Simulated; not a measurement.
**Calculated with an electronic-structure code: Th$_{2}$TeN$_{2}$, settings compared**

Run with:

```bash
dft run input.yaml --threads 1 --pin off --max-ram 2560MiB --backend cpu --events-out ev --progress --plain --runs-dir out
```

input.yaml:

```yaml
crystal:
  lattice:
    - [0.0, 4.119898, 0.0]
    - [4.119898, 0.0, 0.0]
    - [2.059949, 2.059949, -6.548323]
  atoms:
    - { symbol: Th, position: [0.344, 0.344, 0.312] }
    - { symbol: Th, position: [0.656, 0.656, 0.688] }
    - { symbol: Te, position: [0.0, 0.0, 0.0] }
    - { symbol: "N", position: [0.25, 0.75, 0.5] }
    - { symbol: "N", position: [0.75, 0.25, 0.5] }
  symmetry: { tolerance: 0.0003 }
kpoints:
  mp_grid: { grid: [5, 5, 5], shift: [0, 0, 0] }
magnetization:
  spin_polarized: false
scf:
  occupations: { method: fermi_dirac }
hamiltonian:
  pseudopotentials: { kind: paw }
  xc: pbe
basis:
  ecutwfc: 420
output:
  forces: true
  stress: true
  eigenvalues: true
```

Origin of the cell: a database entry, scaled a little.

The smearing width isn't typed, so it takes its default of 0.1 eV.

Output of this run (shortened):

```
Pseudopotentials: kind: paw
Pseudopotential: Th, paw, valence charge 12, recommended cutoff 420 eV (normal), Th.paw
Pseudopotential: Te, paw, valence charge 16, recommended cutoff 420 eV (normal), Te.paw
Pseudopotential: N, paw, valence charge 5, recommended cutoff 420 eV (normal), N.paw
Functional definition: PBE
  exchange = pbe_x(kappa = kappa, mu = beta*pi^2/3)
  correlation = pbe_c(beta = beta)
Crystal: 5 atoms, lattice volume = 111.148 Å³
Basis set: ecut = 420 eV, 2161 PW (Γ), exchange–correlation on 60×60×96 points (8 copies of the dense FFT grid, shifted against one another)
Bands: 30, of which v1, the nominal top of the filled ones, is band 25 counted from 1 (24 counted from 0)
Symmetry: 16 space group operations
Space group: I4/mmm (ITA 139), of the structure as read, at distance tolerance 1.4e-3 Å
[… 7 lines left out …]
Initial density: superposition of atomic densities (neutral atoms: chi_scale 0, normalization atom), corrected by the library's trained network
Functional: x = pbe(κ = 0.804, μ = 0.219515), c = pbe(β = 0.066725)
SCF iter   1: F=—  HF=-34224.067663 eV  Δρ=3.59e-3  dr2=4.99e-3
SCF iter   2: F=—  HF=-34224.071482 eV  Δρ=2.02e-3  dr2=1.71e-3
SCF iter   3: F=—  HF=-34224.074491 eV  Δρ=5.59e-4  dr2=3.83e-4
SCF iter   4: F=—  HF=-34224.074458 eV  Δρ=1.82e-4  dr2=4.13e-5
SCF iter   5: F=—  HF=-34224.074475 eV  Δρ=7.29e-5  dr2=7.66e-6
SCF iter   6: F=—  HF=-34224.074477 eV  Δρ=2.50e-5  dr2=1.07e-6
SCF iter   7: F=-34224.074477 eV  HF=-34224.074477 eV  Δρ=7.87e-6  dr2=9.04e-8
SCF 1 converged in 7 iterations: F = -34224.074477 eV  dr2 = 9.04e-8
SCF converged after 7 iterations
Free energy (F): -34224.074477 eV
Harris-Foulkes:  -34224.074477 eV  (|F-HF|=4.55e-8)
Internal energy: -34224.074245 eV  (E = F + TS)
E sigma→0 (E₀):  -34224.074361 eV
Entropy (-TS):   -0.000232 eV (-0.046 meV/atom)
Fermi energy:    12.735807 eV
--- Per-component energies (eV) ---
  E_band       = -207.950128
  E_kinetic    = 891.660969
  E_local      = -2281.935429  (includes V_loc(G=0)·N_el)
  E_nonlocal   = 100.174127
  E_hartree    = 1103.735767
  E_xc         = -1022.622144
  E_vxc        = -612.538973  (∫ρ·V_xc dr)
  E_paw        = -29015.204510  (= ΣΔE_a)
  E_vpaw       = -512.792286  (= ΣTr[D̂ρ^β])
  E_aug_tail   = 0.000010  (compensation charges beyond the density's cutoff)
  E_ewald      = -3999.883036
  E_smearing   = -0.000232  (= −TS)
  Σ components = -34224.074477   (vs F -34224.074477, Δ=0.00e0)
--- Forces (eV/Å), atoms counted from 1 ---
  atom   1  Th     0.000000     0.000000    -2.489404
  atom   2  Th     0.000000     0.000000     2.489404
  atom   3  Te    -0.000000     0.000000     0.000000
  atom   4  N      0.000000     0.000000     0.000000
  atom   5  N      0.000000     0.000000     0.000000
  max |Σ_I F_I| component: 5.55e-17 eV/Å
--- Stress (GPa, compression-positive) ---
       -5.018563       0.000000       0.000000
        0.000000      -5.018563       0.000000
        0.000000       0.000000      -5.043604
  P = ⅓ Tr σ = -5.0269 GPa (-50.269 kbar)
```

The same input was run again with these changes:

1. `kpoints.mp_grid.grid` [5, 5, 5] → [8, 8, 8]
2. `scf.algorithm` default → density_mixing
3. `basis.ecutwfc` 420 → "33.1 Ry"
4. `basis.ecutrho_ratio` default → 0; `scf.max_iter` default → 80

```tsv
run	end	SCF iterations	P (GPa)	max force component (eV/Å)	moment (μB)	ΔE(σ→0) (meV/atom)
base	converged	7	-5.03	2.489	–	0
1	converged	7	-5.05	2.492	–	-2.06
2	converged	7	-5.03	2.489	–	0.00
3	converged	8	-5.03	2.491	–	-1.61
4	input refused	0	–	–	–	–
```

Energies are compared only where functional, datasets, charge and starting cell are the same.

Caveats of the base run: no spin-orbit coupling, though heavy elements are present; the database entry stands far from equilibrium and may be faulty.

The base run took 6.4 s on 1 thread of AMD EPYC 7R43 64-Core Processor (Zen 3) (shared host), peak memory 0.45 GiB, from the program's own first density.
